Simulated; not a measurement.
Gap bowing between InP and GaP

Plane-wave DFT, PBEsol, scalar-relativistic PAW potentials, cutoff 420 eV, no spin-orbit coupling; no spin polarisation. Ga takes a share x of the In sites in ordered cells of 8 atoms, both ends in space group F-43m; cell and atoms relaxed, the order of lowest energy found at each x, Kohn–Sham gaps over the whole zone.

```tsv
x	space group	V (Å³/atom)	gap (eV)
0.000	F-43m	25.393	0.569
0.250	P-43m	24.003	0.762
0.500	P-4m2	22.674	0.895
0.750	P-43m	?	?
1.000	F-43m	20.109	1.454
```

Task: Fit the bowing parameter and predict the missing row.

Result: With E_g(x) = (1 − x)E_A + xE_B − b x(1 − x), the given alloys yield b = 0.15 eV at x = 0.250, 0.47 eV at x = 0.500; least squares gives b = 0.35 eV. At x = 0.750 the line stands at 1.233 eV and the fit at 1.167 eV; the run gave 1.164 eV. The miss is 3 meV and the given alloys lie within 37 meV of the curve, so the fit holds to that level. It describes the smallest gap of these ordered cells: a random alloy bows differently, and where the two ends have their conduction minimum in different valleys, each valley needs its own b. A linear mix of volumes gives 21.430 Å³/atom against 21.362 (-0.3 %).

Cost: about 7.3 core-minutes for the runs cited, on Arm Neoverse V1 (shared hosts).